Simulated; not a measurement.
## HBr (Cmc2_1), symmetry broken, then relaxed

Theory: DFT PBE+D3(BJ), scalar-relativistic, plane waves, PAW. Settings: plane waves to 420 eV, k-mesh 6×6×2 (Γ-centred), Gaussian smearing 0.05 eV. No spin polarisation. Energies are free energies at this smearing, counted from the undisturbed cell; pressure is positive in compression.

Zero of the scan (relaxed at this level; it needn't be the usual structure):

```
H Br
1.0
     3.19576   -2.63566    0.00000
    -3.19576   -2.63566    0.00000
     0.00000    0.00000  -10.68241
H Br
4 4
Direct
  0.94899 0.94899 0.09373
  0.94899 0.94899 0.59373
  0.05101 0.05101 0.34373
  0.05101 0.05101 0.84373
  0.75234 0.75234 0.49577
  0.75234 0.75234 0.99577
  0.24766 0.24766 0.24577
  0.24766 0.24766 0.74577
```

The atoms are displaced (Å, in the unstrained cell):

| atom | ux | uy | uz |
| --- | --- | --- | --- |
| H1 | -0.006 | -0.004 | 0.001 |
| H2 | -0.006 | -0.004 | 0.001 |
| H3 | -0.006 | -0.004 | 0.001 |
| H4 | -0.006 | -0.004 | 0.001 |
| Br5 | -0.006 | -0.004 | 0.001 |
| Br6 | 0.045 | 0.026 | -0.004 |
| Br7 | -0.006 | -0.004 | 0.001 |
| Br8 | -0.006 | -0.004 | 0.001 |

Cell and atoms are then relaxed.

Problem. Does the relaxation return to the undisturbed structure?

Solution. Yes (up to a choice of domain or origin): same space group and volume, and an energy 0.0 meV/atom from it. The disturbance itself cost 0.6 meV/atom. The final space group reads Cmc2_1 (tolerance 0.05 Å) and the volume changes by 0.05 %.

Final structure:

```
CELL_PARAMETERS angstrom
3.20345 -2.63486 -0.00007
-3.20364 -2.63510 0.00111
0.00196 0.00211 -10.66409
ATOMIC_POSITIONS crystal
H 0.94960 0.95070 0.09383
H 0.94947 0.94919 0.59371
H 0.05057 0.05043 0.34375
H 0.05027 0.04986 0.84382
Br 0.75268 0.75211 0.49555
Br 0.75255 0.75322 0.99581
Br 0.24768 0.24768 0.24578
Br 0.24718 0.24680 0.74574
```

The relaxation, step by step (energy from the first step; small jumps at an unchanged geometry come where the plane waves are selected anew for the new cell):

| step | ΔE (meV/atom) | largest force component (eV/Å) | pressure (GPa) |
| --- | --- | --- | --- |
| 1 | 0.0 | 0.287 | -0.20 |
| 2 | 0.0 | 0.090 | 0.12 |
| 3 | -0.5 | 0.018 | 0.00 |
| 4 | -0.6 | 0.007 | 0.00 |
| 5 | -0.6 | 0.007 | 0.00 |

Frames along the relaxation (Å, eV/Å):

```xyz
8
Lattice="3.196 -2.636 0.000 -3.196 -2.636 0.000 0.000 0.000 -10.682" Properties=species:S:1:pos:R:3:forces:R:3 pbc="T T T" step=1
H    -0.006   -5.006   -1.001    0.031    0.237    0.206
H    -0.006   -5.006   -6.342    0.001    0.003    0.001
H    -0.006   -0.273   -3.671    0.001   -0.001    0.004
H    -0.006   -0.273   -9.012    0.012   -0.003    0.019
Br   -0.006   -3.970   -5.295    0.000    0.000   -0.004
Br    0.045   -3.940  -10.641   -0.042   -0.287   -0.215
Br   -0.006   -1.309   -2.625   -0.001    0.022    0.020
Br   -0.006   -1.309   -7.966   -0.001    0.029   -0.031
8
Lattice="3.197 -2.635 0.000 -3.198 -2.636 -0.002 -0.004 -0.003 -10.678" Properties=species:S:1:pos:R:3:forces:R:3 pbc="T T T" step=2
H    -0.032   -5.057   -1.021    0.015    0.013    0.018
H    -0.004   -4.991   -6.337    0.004   -0.018   -0.023
H    -0.009   -0.259   -3.657    0.002    0.018   -0.017
H     0.024   -0.242   -9.007   -0.006    0.028   -0.062
Br   -0.005   -3.955   -5.290   -0.001    0.002    0.034
Br   -0.004   -4.017  -10.654   -0.006    0.090    0.017
Br   -0.011   -1.295   -2.610   -0.005   -0.062   -0.048
Br    0.020   -1.281   -7.965   -0.003   -0.070    0.081
8
Lattice="3.210 -2.638 -0.001 -3.206 -2.633 0.006 0.013 0.010 -10.656" Properties=species:S:1:pos:R:3:forces:R:3 pbc="T T T" step=3
H    -0.004   -5.016   -0.996    0.002    0.005   -0.002
H     0.011   -5.000   -6.323    0.002    0.011    0.016
H     0.007   -0.258   -3.660    0.001   -0.008    0.000
H     0.015   -0.250   -8.992   -0.003   -0.009    0.005
Br    0.013   -3.966   -5.272   -0.002    0.000   -0.018
Br    0.008   -3.961  -10.611    0.002    0.007    0.007
Br    0.007   -1.301   -2.618   -0.003   -0.006   -0.003
Br    0.013   -1.290   -7.947    0.000    0.000   -0.006
8
Lattice="3.203 -2.635 0.000 -3.204 -2.635 0.001 0.002 0.002 -10.664" Properties=species:S:1:pos:R:3:forces:R:3 pbc="T T T" step=4
H    -0.004   -5.007   -1.000    0.001    0.007    0.005
H     0.002   -5.002   -6.330    0.000    0.004    0.003
H     0.001   -0.265   -3.666    0.000   -0.005    0.004
H     0.003   -0.262   -8.999   -0.001   -0.005    0.003
Br    0.003   -3.964   -5.284   -0.001   -0.001   -0.003
Br    0.000   -3.966  -10.619    0.000    0.000   -0.005
Br    0.000   -1.305   -2.621   -0.001    0.001   -0.004
Br    0.003   -1.300   -7.952    0.000   -0.002   -0.003
8
Lattice="3.203 -2.635 0.000 -3.204 -2.635 0.001 0.002 0.002 -10.664" Properties=species:S:1:pos:R:3:forces:R:3 pbc="T T T" step=5
H    -0.004   -5.007   -1.000    0.001    0.007    0.005
H     0.002   -5.002   -6.330    0.000    0.004    0.003
H     0.001   -0.265   -3.666    0.000   -0.005    0.004
H     0.003   -0.262   -8.999   -0.001   -0.005    0.003
Br    0.003   -3.964   -5.284   -0.001   -0.001   -0.003
Br    0.000   -3.966  -10.619    0.000    0.000   -0.005
Br    0.000   -1.305   -2.621   -0.001    0.001   -0.004
Br    0.003   -1.300   -7.952    0.000   -0.002   -0.003
```

Cost: 3 runs of about 1.5 core-minutes in all, on Arm Neoverse V2 (shared hosts).